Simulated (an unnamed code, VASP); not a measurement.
**CuO (Tenorite): VASP beside the unnamed code**

Contents of INCAR:

```
SYSTEM = CuO
PREC = Accurate ; ENCUT = 520
EDIFF = 1E-6 ; ISMEAR = -1
SIGMA = 0.05 ; LREAL = .FALSE.
LASPH = .TRUE. ; NELM = 100
ALGO = Fast ; ISIF = 2
LWAVE = .FALSE. ; LCHARG = .TRUE.
GGA = RE ; IVDW = 12
LELF = .TRUE. ; LVHAR = .TRUE.
NBANDS = 25
```

KPOINTS

```
regular mesh
0
G
  10 10 5
  0 0 0
```

POSCAR

```
CuO
1.0
    2.3573593924     -1.7226334429      0.0000000000
    2.3573593924      1.7226334429      0.0000000000
   -0.8556569116      0.0000000000      5.0913661947
Cu O
2 2
Direct
    0.5000000000      0.0000000000      0.5000000000
    0.0000000000      0.5000000000      0.0000000000
    0.4184000000      0.5816000000      0.7500000000
    0.5816000000      0.4184000000      0.2500000000
```

The input input.yaml:

```yaml
crystal:
  lattice:
    - [2.3573593924, -1.7226334429, 0.0]
    - [2.3573593924, 1.7226334429, 0.0]
    - [-0.8556569116, 0.0, 5.0913661947]
  atoms:
    - { symbol: Cu, position: [0.5, 0.0, 0.5] }
    - { symbol: Cu, position: [0.0, 0.5, 0.0] }
    - { symbol: O, position: [0.4184, 0.5816, 0.75] }
    - { symbol: O, position: [0.5816, 0.4184, 0.25] }
hamiltonian:
  xc: revpbe
  pseudopotentials: { kind: paw }
  dispersion: d3bj
kpoints:
  mp_grid: { grid: [10, 10, 5] }
scf:
  occupations: { method: fermi_dirac, width: 0.05 }
output:
  forces: true
  stress: true
  eigenvalues: true
  write_density: true
  write_potential: true
  elf: true
  volumetric_format: npy
```

Alike in both runs: task single point; functional revPBE; dispersion D3(BJ); k mesh 10 × 10 × 5; occupations fermi-dirac, width 0.05 eV; no spin polarisation.

```csv
,VASP,unnamed code
version,VASP 6.6.1,unnamed code
potentials or method,"VASP PAW PBE potentials, release 64 (Cu, O)",unnamed-code PAW
plane-wave cutoff (eV),520,420
valence electrons in the cell,34,50
```

|  | VASP | unnamed code | unnamed code less VASP |
| --- | --- | --- | --- |
| gap on the k mesh at the Fermi level (eV) | none | none | - |
| pressure (GPa) | -1.6 | -2.4 | -0.75 |
| largest component of the traceless stress (GPa) | 1.13 | 1.44 | +0.315 |
| rms of the force components (eV/Å) | 0.095 | 0.112 | +0.0172 |
| dispersion energy (meV/atom) | -544.5 | -544.6 | -0.06 |

Atom by atom the forces differ by 0.017 eV/Å (rms over components). A gap of «none» marks a metal or a gap that the smearing closes. The two sets of potentials don't hold the same shells in valence.

Caveats: the run has no spin polarisation; semilocal functionals often make such compounds metallic where correlation or magnetic order opens a gap, which also shifts bond lengths; pairwise dispersion overbinds metals, which lowers pressure and volume; the PAW data sets were made with another functional, which shifts forces and pressure a little (VASP); the pressure holds a Pulay correction of +0.7 GPa for the finite cutoff (unnamed code); the PAW data sets come from PBE, with cores solved anew for the run's functional, which leaves a small shift of forces and pressure (unnamed code). With open d or f shells a metallic result of revPBE can be an artefact of self-interaction; +U or a hybrid may open a gap.

Run times:

- unnamed code: 18 s of wall time on 2 threads of an Intel Xeon at 2.5 GHz (Skylake/Cascade Lake), started by `dft run input.yaml --threads 2 --pin off --max-ram 5120MiB --backend cpu --events-out ev --progress --plain --runs-dir out`.

Each run was timed once on a shared host, so it is rough. A run may also have computed things that aren't shown. The unnamed code was a development build.
